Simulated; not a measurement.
**AlH12N3F6: field gradients at two levels of theory**

Cell: a computed structure from the Materials Project (it need not be an observed phase).

```cif
data_AlH12N3F6
_symmetry_space_group_name_H-M 'Aea2'
_symmetry_Int_Tables_number 41
_cell_length_a 9.0635
_cell_length_b 9.0620
_cell_length_c 8.8931
_cell_angle_alpha 90.000
_cell_angle_beta 90.000
_cell_angle_gamma 90.000
loop_
_atom_site_label
_atom_site_type_symbol
_atom_site_symmetry_multiplicity
_atom_site_Wyckoff_symbol
_atom_site_fract_x
_atom_site_fract_y
_atom_site_fract_z
Al Al 4 a 0.5000 0.0000 0.5006
H3 H 8 b 0.6906 0.8196 0.3215
H7 H 8 b 0.6816 0.1890 0.6824
H11 H 8 b 0.8206 0.6892 0.3174
H15 H 8 b 0.8116 0.3192 0.6793
H19 H 8 b 0.0635 0.9365 0.4308
H23 H 8 b 0.0657 0.0658 0.5655
N27 N 8 b 0.7508 0.7514 0.2503
N31 N 4 a 0.0000 0.0000 0.4999
F33 F 4 a 0.5000 0.0000 0.2955
F35 F 4 a 0.5000 0.0000 0.7061
F37 F 8 b 0.6927 0.9373 0.5008
F41 F 8 b 0.5626 0.1927 0.5011
```

One atom of each set is listed; the run and its k-mesh use a cell of 44 atoms with edges of 9.06, 6.35, 6.35 Å.

First run. Method: Kohn–Sham DFT, PBE, plane waves and PAW, scalar-relativistic, 420 eV cutoff, Γ-centred 3×4×4 k-points, Fermi–Dirac smearing 0.02 eV.

| site | V_zz (10²¹ V/m²) | η |
| --- | --- | --- |
| Al | -0.27 | 0.23 |
| H3 | 2.77 | 0.03 |
| H7 | 2.81 | 0.03 |
| H11 | 2.83 | 0.04 |
| H15 | 2.78 | 0.03 |
| H19 | 3.45 | 0.01 |
| H23 | 3.26 | 0.02 |
| N27 | 0.13 | 0.78 |
| N31 | 0.49 | 0.36 |
| F33 | 5.24 | 0.08 |
| F35 | 5.26 | 0.16 |
| F37 | 4.89 | 0.32 |
| F41 | 5.00 | 0.31 |

Second run. The same atoms and settings, except that the functional is r2SCAN and the cutoff is 500 eV.

Problem. What does the second run give?

Solution. 

```tsv
site	V_zz	η	change of V_zz
Al	-0.27	0.23	0.00
H3	2.70	0.03	-0.07
H7	2.74	0.03	-0.07
H11	2.76	0.04	-0.07
H15	2.71	0.03	-0.07
H19	3.38	0.01	-0.07
H23	3.18	0.02	-0.08
N27	-0.100	0.99	–
N31	0.55	0.27	+0.06
F33	5.08	0.07	-0.16
F35	5.10	0.15	-0.16
F37	4.88	0.29	-0.01
F41	4.98	0.28	-0.02
```

The largest change of V_zz along a kept axis is on F35, from 5.26 to 5.10. In per cent, |V_zz| changes by -2 on H, -3 to 0 on F (all sites that start above 0.5). On N27 the largest principal value lies along another axis in the second run, so the two V_zz can't be compared directly.

The lattice is static: at room temperature ammonium may turn and average the couplings of its hydrogen.
For the second run: The largest force is 0.4 eV/Å, so the atoms aren't at the calculated equilibrium and relaxing them would move these values. With these PAW files V_zz is typically within 2 to 3 % of all-electron values, but misses above 10 % occur on Al.

Timing: of two timed runs behind this (inputs of 44 atoms), the shorter took 1.7 min of wall time and the longer 3.3 min, on one thread of Arm Neoverse V1. Launch command: `dft run input.yaml --threads 1 --pin off --max-ram 2560MiB --backend cpu --events-out ev --progress --plain --runs-dir out`. The hosts were shared, so the times are rough. The program was a development build.
